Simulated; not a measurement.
# SiO2 (P6_322): further runs

One crystal, SiO2, is run at these levels: LDA, r2SCAN; tasks: band structure.

Program: an electronic-structure code. These are calculated values, not measurements. Logs are shortened: lines on timing, memory, paths and dates and some standing lists are left out, and cuts for length are marked.

## (1) The structure

Symmetry: P6_322, No. 182, hexagonal system. Conventional cell: a = 5.069 Å, b = 5.069 Å, c = 8.558 Å, α = 90.00°, β = 90.00°, γ = 120.00°. Si (site symmetry 3) has 4 O at 1.60 to 1.61 Å as nearest neighbours. O (site symmetry 2) is surrounded by 2 Si at 1.61 Å. Around O (site symmetry 32) lie 2 Si at 1.60 Å.

The cell comes from a database or a generator and needn't be the stable form of this composition.

## (2) Band structure, LDA

input.yaml reads:

```yaml
crystal:
  lattice:
    - [5.0690738885, 0.0, 0.0]
    - [-2.5345369442, 4.3899467611, 0.0]
    - [0.0, 0.0, 8.55848854]
  atoms:
    - { symbol: Si, position: [0.3333333333, 0.6666666667, 0.4371258] }
    - { symbol: Si, position: [0.3333333333, 0.6666666667, 0.0628742] }
    - { symbol: Si, position: [0.6666666667, 0.3333333333, 0.5628742] }
    - { symbol: Si, position: [0.6666666667, 0.3333333333, 0.9371258] }
    - { symbol: O, position: [0.421258745, 0.0, 0.0] }
    - { symbol: O, position: [0.3333333333, 0.6666666667, 0.25] }
    - { symbol: O, position: [0.6666666667, 0.3333333333, 0.75] }
    - { symbol: O, position: [0.0, 0.578741255, 0.5] }
    - { symbol: O, position: [0.578741255, 0.578741255, 0.0] }
    - { symbol: O, position: [0.578741255, 0.0, 0.5] }
    - { symbol: O, position: [0.421258745, 0.421258745, 0.5] }
    - { symbol: O, position: [0.0, 0.421258745, 0.0] }
hamiltonian:
  xc: lda
  pseudopotentials: { kind: paw }
kpoints:
  mp_grid: { grid: [6, 6, 3] }
  band_path:
    path:
      - [[0.0, 0.0, 0.0], [0.5, 0.0, 0.0], [0.3333333333, 0.3333333333, 0.0], [0.0, 0.0, 0.0], [0.0, 0.0, 0.5], [0.5, 0.0, 0.5], [0.3333333333, 0.3333333333, 0.5], [0.0, 0.0, 0.5]]
      - [[0.5, 0.0, 0.5], [0.5, 0.0, 0.0]]
      - [[0.3333333333, 0.3333333333, 0.0], [0.3333333333, 0.3333333333, 0.5]]
    npoints: 10
scf:
  occupations: { method: fermi_dirac, width: 0.05 }
  n_extra_bands: 30
output:
  forces: true
  stress: true
  eigenvalues: true
  fatbands: true
```

Potentials or basis: built-in PAW.

Command:

```console
$ dft run input.yaml --threads 4 --pin off --max-ram 11264MiB --backend cpu --events-out ev --progress --plain --runs-dir out
```

Log:

```text
Warning: RAYON_NUM_THREADS=4 ignored (pool sized by the plan → 4); use --threads N
scf.n_extra_bands = 30 over 32 filled bands (N_el = 64.0): the run solves 62 bands
Engine: dft, aarch64-unknown-linux-gnu
Pseudopotentials: kind: paw
Pseudopotential: Si, paw, valence charge 4, recommended cutoff 420 eV (normal), Si.paw
Pseudopotential: O, paw, valence charge 6, recommended cutoff 420 eV (normal), O.paw
Functional definition: SPW92
  exchange = slater_x
  correlation = pw_c
Crystal: 12 atoms, lattice volume = 190.452 Å³
Basis set: ecut = 420 eV, 3755 PW (Γ)
Bands: 62, of which v1, the nominal top of the filled ones, is band 32 counted from 1 (31 counted from 0)
Symmetry: 12 space group operations
Space group: P6322 (ITA 182), of the structure as read, at distance tolerance 5.8e-5 Å
k-points: 14 of 108 (time reversal used)
Non-local potential: Si, projectors of the file, l = 0: 2, l = 1: 2, l = 2: 2
Non-local potential: O, projectors of the file, l = 0: 2, l = 1: 2, l = 2: 1
PAW form: soft (Blöchl's): semilocal exchange-correlation on the pseudo side does not see the compensation charge
PAW frozen core: Si, regenerated for the run's functional, and the local potential with it (the file was generated under x = pbe(κ = 0.804, μ = 0.2195149727645171), c = pbe(β = 0.06672455060314922))
PAW frozen core: O, regenerated for the run's functional, and the local potential with it (the file was generated under x = pbe(κ = 0.804, μ = 0.2195149727645171), c = pbe(β = 0.06672455060314922))
PAW one-centre angular grid: Si, 110 points (default); XC on 64 Gauss nodes
PAW one-centre angular grid: O, 110 points (default); XC on 64 Gauss nodes
Initial density: superposition of atomic densities (neutral atoms: chi_scale 0, normalization atom), corrected by the library's trained network
Initial wavefunctions: pseudopotential atomic-orbital guess
Functional: x = slater, c = lda
SCF iter   1: F=—  HF=-6890.735403 eV  |F-HF|=—  |Δ(HF+E_count)|=         —  Δρ=1.19e-2  dr2=2.40e-1  ethr=1.77e-3  ⟨swp⟩=6.0  Hψ=4394  notcnv=0  defer=195
preconditioner: auto → Resta (q_TF=auto, 2.275 Å⁻¹)  ε∞=2.3  [insulator: Δε(μ)=5.227 eV  Ē_g=18.979 eV  σ=0.050 eV  W_gap=1.00  n_scr=36 (ndim 8)  ℏωp=21.5 eV  f_vac=0.290  D(μ)=0.00/eV (n_scr^D=0)  ε∞_Penn≈2.3]
SCF iter   2: F=—  HF=-6890.668473 eV  |F-HF|=—  |Δ(HF+E_count)|=   6.69e-2  Δρ=3.43e-3  dr2=6.71e-3  ethr=3.76e-4  ⟨swp⟩=2.8  Hψ=1494  notcnv=0  defer=313
SCF iter   3: F=—  HF=-6890.666072 eV  |F-HF|=—  |Δ(HF+E_count)|=   2.40e-3  Δρ=1.36e-3  dr2=1.83e-3  ethr=1.05e-5  ⟨swp⟩=2.0  Hψ=891  notcnv=0  defer=313
SCF iter   4: F=—  HF=-6890.665438 eV  |F-HF|=—  |Δ(HF+E_count)|=   6.34e-4  Δρ=3.12e-4  dr2=1.23e-4  ethr=2.86e-6  ⟨swp⟩=1.0  Hψ=555  notcnv=0  defer=313
SCF iter   5: F=—  HF=-6890.665420 eV  |F-HF|=—  |Δ(HF+E_count)|=   1.85e-5  Δρ=6.81e-5  dr2=6.96e-6  ethr=1.92e-7  ⟨swp⟩=2.2  Hψ=910  notcnv=0  defer=313
SCF iter   6: F=—  HF=-6890.665321 eV  |F-HF|=—  |Δ(HF+E_count)|=   9.86e-5  Δρ=1.53e-5  dr2=3.82e-7  ethr=1.09e-8  ⟨swp⟩=2.0  Hψ=946  notcnv=0  defer=313
SCF iter   7: F=-6890.665321 eV  HF=-6890.665321 eV  |F-HF|=5.57e-8  |Δ(HF+E_count)|=   2.63e-7  Δρ=3.26e-6  dr2=2.21e-8  ethr=1.56e-10  ⟨swp⟩=15.1  Hψ=5952  notcnv=0
SCF 1 converged in 7 iterations: F = -6890.665321 eV  dr2 = 2.21e-8
NSCF: frozen V_eff on 93 k-points
SCF converged after 7 iterations
Free energy (F): -6890.665321 eV
Harris-Foulkes:  -6890.665321 eV  (|F-HF|=5.57e-8)
Internal energy: -6890.665321 eV  (E = F + TS)
E sigma→0 (E₀):  -6890.665321 eV
Fermi energy:    3.054272 eV
--- Per-component energies (eV) ---
  E_band       = -425.234835
  E_kinetic    = 1601.854433
  E_local      = -4980.501438  (includes V_loc(G=0)·N_el)
  E_nonlocal   = 501.788060
  E_hartree    = 1854.336275
  E_xc         = -801.899865
  E_vxc        = -938.318793  (∫ρ·V_xc dr)
  E_paw        = -3132.833395  (= ΣΔE_a)
  E_vpaw       = -318.752153  (= ΣTr[D̂ρ^β])
  E_aug_tail   = 0.021325  (compensation charges beyond the density's cutoff)
  E_ewald      = -1934.543412
  E_core_change = 1.112695  (= ΣΔE_core)
  E_smearing   = -0.000000  (= −TS)
  E_closure    = 0.000000  (closes the sum)
  Σ components = -6890.665321   (vs F -6890.665321, Δ=0.00e0)
--- Forces (eV/Å), atoms counted from 1 ---
  atom   1  Si     0.00000000    -0.00000000     0.02379833
  atom   2  Si    -0.00000000    -0.00000000    -0.02379833
  atom   3  Si    -0.00000000     0.00000000    -0.02379833
  atom   4  Si    -0.00000000     0.00000000     0.02379833
  atom   5  O      0.05794858    -0.00000000     0.00000000
  atom   6  O      0.00000000    -0.00000000     0.00000000
  atom   7  O     -0.00000000     0.00000000    -0.00000000
  atom   8  O      0.02897429    -0.05018495     0.00000000
  atom   9  O     -0.02897429    -0.05018495    -0.00000000
  atom  10  O     -0.05794858     0.00000000     0.00000000
  atom  11  O      0.02897429     0.05018495    -0.00000000
  atom  12  O     -0.02897429     0.05018495     0.00000000
  max |Σ_I F_I| component: 7.98e-17 eV/Å
--- Stress (GPa, compression-positive) ---
       -1.472276      -0.000000       0.000000
       -0.000000      -1.472276       0.000000
        0.000000       0.000000      -1.378927
  P = ⅓ Tr σ = -1.4412 GPa (-14.412 kbar)
--- Band table (eV; the first three rows and the last of 14) ---
  k-point 0: bands = ["-18.9139", "-18.4990", "-17.4726", "-16.7877", "-16.7734", "-16.7734", "-16.7607", "-16.7607", "-9.5367", "-8.2807", "-6.3064", "-5.5861", "-5.5555", "-5.5555", "-5.3578", "-5.3578", "-2.8122", "-2.3335", "-2.3335", "-1.9999", "-1.9999", "-1.7338", "-1.6597", "-1.6597", "-1.6398", "-1.6398", "-0.5555", "-0.5555", "-0.4072", "-0.3592", "0.2548", "0.2548", "5.6810", "7.9570", "8.3388", "8.9179", "9.4188", "9.4188", "9.9065", "10.2243", "10.2243", "10.3337", "11.9471", "11.9471", "12.0404", "12.4203", "12.4203", "12.6709", "12.7619", "13.5341", "13.5565", "13.5565", "13.6742", "14.3947", "14.3947", "14.7062", "15.6965", "15.6965", "15.8393", "15.8393", "16.9153", "17.1365"]
  k-point 1: bands = ["-18.8356", "-18.6381", "-17.2699", "-16.9377", "-16.7718", "-16.7686", "-16.7655", "-16.7623", "-9.2768", "-8.6719", "-6.0449", "-5.7085", "-5.5796", "-5.4845", "-5.4318", "-5.3285", "-2.5622", "-2.3055", "-2.2414", "-2.1384", "-2.0904", "-2.0247", "-1.6495", "-1.6465", "-1.6422", "-1.6390", "-0.5199", "-0.3919", "-0.3690", "-0.1427", "-0.1163", "0.2553", "6.0535", "6.9706", "9.1895", "9.2411", "9.2530", "9.5352", "9.8647", "9.9993", "10.1429", "10.7963", "11.5031", "11.6832", "11.7726", "12.0551", "12.5620", "12.5829", "12.8741", "13.3649", "13.3756", "13.9927", "14.4142", "14.4322", "14.7082", "14.9618", "15.4585", "15.5484", "15.6544", "16.0615", "16.0757", "16.0789"]
  k-point 2: bands = ["-18.8394", "-18.4166", "-17.5658", "-16.8964", "-16.7915", "-16.7872", "-16.7799", "-16.7665", "-9.3367", "-8.0909", "-6.5502", "-5.6542", "-5.5622", "-5.4457", "-5.2722", "-5.2350", "-2.8189", "-2.4113", "-2.3346", "-2.0993", "-1.9937", "-1.8763", "-1.7649", "-1.7170", "-1.5221", "-1.5022", "-0.8660", "-0.6162", "-0.4039", "-0.3003", "0.1146", "0.2454", "6.0367", "8.3150", "8.4602", "8.9966", "9.3184", "9.4980", "10.0284", "10.0291", "10.2843", "10.6819", "11.1401", "11.7051", "11.7569", "12.2962", "12.5274", "12.8755", "13.1007", "13.4096", "13.4133", "13.5839", "14.1688", "14.2740", "14.6744", "14.7839", "15.6314", "15.8375", "15.9025", "16.0345", "16.7238", "16.9705"]
  k-point 13: bands = ["-18.2394", "-18.2387", "-17.7442", "-17.7429", "-16.8121", "-16.8047", "-16.8013", "-16.8004", "-7.9769", "-7.9584", "-6.7265", "-6.6854", "-5.1926", "-5.1731", "-5.0838", "-4.9306", "-2.8973", "-2.7653", "-2.6464", "-2.6215", "-1.9746", "-1.9478", "-1.9175", "-1.6574", "-1.2369", "-1.1598", "-0.9919", "-0.9764", "-0.5250", "-0.4924", "-0.3944", "-0.0534", "8.6661", "8.7574", "8.8679", "8.9395", "9.0141", "9.1959", "10.1316", "10.1417", "10.4425", "10.6822", "11.0001", "11.1981", "11.9186", "11.9856", "12.2405", "12.3126", "12.9699", "13.1511", "13.5584", "13.9693", "14.1680", "14.2577", "14.3728", "14.4402", "15.9985", "16.0580", "16.2083", "16.4732", "16.5755", "17.0654"]
```

Run time: 30 s. Hardware: 4 threads of Arm Neoverse V2, shared host; peak memory 0.86 GiB.

Results:

```yaml
Free_energy: -6890.6653 eV
Pressure: -1.4 GPa
Largest_force: 0.058 eV/Å
Band_gap_on_the_k_mesh: 5.41 eV, indirect (least direct gap 5.43 eV)
Band_gap_along_the_path: 5.37 eV, indirect (least direct gap 5.41 eV)
```

Forces on the atoms (eV/Å):
```
Si   0.000  0.000  0.024
Si   0.000  0.000 -0.024
Si   0.000  0.000 -0.024
Si   0.000  0.000  0.024
O    0.058  0.000  0.000
O    0.000  0.000  0.000
O    0.000  0.000  0.000
O    0.029 -0.050  0.000
O   -0.029 -0.050  0.000
O   -0.058  0.000  0.000
O    0.029  0.050  0.000
O   -0.029  0.050  0.000
```

Stress tensor (GPa, compression positive):
```
-1.47  0.00  0.00
 0.00 -1.47  0.00
 0.00  0.00 -1.38
```

Levels at the corners of the path, in eV from the valence-band top:
| point | band 28 | band 29 | band 30 | band 31 | band 32 | band 33 | band 34 | band 35 | band 36 | band 37 |
| --- | --- | --- | --- | --- | --- | --- | --- | --- | --- | --- |
| Γ | -0.87 | -0.72 | -0.67 | -0.06 | -0.06 | 5.37 | 7.64 | 8.03 | 8.61 | 9.11 |
| M | -1.24 | -0.96 | -0.78 | -0.66 | -0.04 | 7.62 | 8.01 | 8.57 | 9.03 | 9.05 |
| K | -1.34 | -1.22 | -0.82 | -0.82 | -0.17 | 8.39 | 8.39 | 8.49 | 8.63 | 9.05 |
| Γ | -0.87 | -0.72 | -0.67 | -0.06 | -0.06 | 5.37 | 7.64 | 8.03 | 8.61 | 9.11 |
| A | -0.69 | -0.65 | -0.65 | -0.22 | -0.22 | 6.15 | 6.15 | 8.99 | 8.99 | 9.19 |
| L | -1.10 | -0.77 | -0.77 | -0.37 | -0.37 | 8.02 | 8.02 | 8.28 | 8.28 | 9.15 |
| H | -1.29 | -0.73 | -0.73 | -0.58 | -0.58 | 8.41 | 8.41 | 8.60 | 8.60 | 8.71 |
| A | -0.69 | -0.65 | -0.65 | -0.22 | -0.22 | 6.15 | 6.15 | 8.99 | 8.99 | 9.19 |
| L | -1.10 | -0.77 | -0.77 | -0.37 | -0.37 | 8.02 | 8.02 | 8.28 | 8.28 | 9.15 |
| M | -1.24 | -0.96 | -0.78 | -0.66 | -0.04 | 7.62 | 8.01 | 8.57 | 9.03 | 9.05 |
| K | -1.34 | -1.22 | -0.82 | -0.82 | -0.17 | 8.39 | 8.39 | 8.49 | 8.63 | 9.05 |
| H | -1.29 | -0.73 | -0.73 | -0.58 | -0.58 | 8.41 | 8.41 | 8.60 | 8.60 | 8.71 |

Caveat: the pressure holds a Pulay correction of +0.7 GPa for the finite cutoff; the PAW data sets come from PBE, with cores solved anew for the run's functional, which leaves a small shift of forces and pressure.

## (3) Band structure, r2SCAN

Changes to input.yaml since step 2:

```diff
@@ -19,3 +19,3 @@
 hamiltonian:
-  xc: lda
+  xc: r2scan
   pseudopotentials: { kind: paw }
@@ -36,2 +36,6 @@
   eigenvalues: true
-  fatbands: true
+  fatbands: false
+  write_density: true
+  write_potential: true
+  elf: true
+  volumetric_format: npy
```

Potentials or basis: built-in PAW.

Command:

```console
$ dft run input.yaml --threads 4 --pin off --max-ram 11264MiB --backend cpu --events-out ev --progress --plain --runs-dir out
```

Wall time 27 s (4 threads of Arm Neoverse V2, shared host); peak memory 1.4 GiB.

Results (log left out):

* Free energy: -7120.2295 eV
* Pressure: 0.1 GPa
* Largest force: 0.031 eV/Å
* Band gap on the k mesh: 6.20 eV, indirect (least direct gap 6.22 eV)
* Band gap along the path: 6.16 eV, indirect (least direct gap 6.20 eV)

Forces on the atoms (eV/Å):
```
Si   0.000  0.000  0.019
Si   0.000  0.000 -0.019
Si   0.000  0.000 -0.019
Si   0.000  0.000  0.019
O   -0.031  0.000  0.000
O    0.000  0.000  0.000
O    0.000  0.000  0.000
O   -0.016  0.027  0.000
O    0.016  0.027  0.000
O    0.031  0.000  0.000
O   -0.016 -0.027  0.000
O    0.016 -0.027  0.000
```

Stress tensor (GPa, compression positive):
```
0.02 0.00 0.00
0.00 0.02 0.00
0.00 0.00 0.12
```

Levels at the corners of the path, in eV from the valence-band top:
| point | band 28 | band 29 | band 30 | band 31 | band 32 | band 33 | band 34 | band 35 | band 36 | band 37 |
| --- | --- | --- | --- | --- | --- | --- | --- | --- | --- | --- |
| Γ | -0.86 | -0.72 | -0.67 | -0.06 | -0.06 | 6.16 | 8.66 | 8.77 | 9.72 | 10.32 |
| M | -1.23 | -0.97 | -0.78 | -0.65 | -0.04 | 8.52 | 8.81 | 9.39 | 10.08 | 10.11 |
| K | -1.33 | -1.22 | -0.81 | -0.81 | -0.17 | 9.28 | 9.31 | 9.31 | 9.45 | 10.13 |
| Γ | -0.86 | -0.72 | -0.67 | -0.06 | -0.06 | 6.16 | 8.66 | 8.77 | 9.72 | 10.32 |
| A | -0.69 | -0.65 | -0.65 | -0.22 | -0.22 | 6.97 | 6.97 | 10.18 | 10.18 | 10.31 |
| L | -1.11 | -0.76 | -0.76 | -0.37 | -0.37 | 8.98 | 8.98 | 9.09 | 9.09 | 10.20 |
| H | -1.28 | -0.73 | -0.73 | -0.58 | -0.58 | 9.39 | 9.39 | 9.49 | 9.49 | 9.59 |
| A | -0.69 | -0.65 | -0.65 | -0.22 | -0.22 | 6.97 | 6.97 | 10.18 | 10.18 | 10.31 |
| L | -1.11 | -0.76 | -0.76 | -0.37 | -0.37 | 8.98 | 8.98 | 9.09 | 9.09 | 10.20 |
| M | -1.23 | -0.97 | -0.78 | -0.65 | -0.04 | 8.52 | 8.81 | 9.39 | 10.08 | 10.11 |
| K | -1.33 | -1.22 | -0.81 | -0.81 | -0.17 | 9.28 | 9.31 | 9.31 | 9.45 | 10.13 |
| H | -1.28 | -0.73 | -0.73 | -0.58 | -0.58 | 9.39 | 9.39 | 9.49 | 9.49 | 9.59 |

Caveat: the PAW data sets come from PBE, with cores solved anew for the run's functional, which leaves a small shift of forces and pressure. r2SCAN opens gaps a little over a GGA but as a rule still falls short of measured ones.
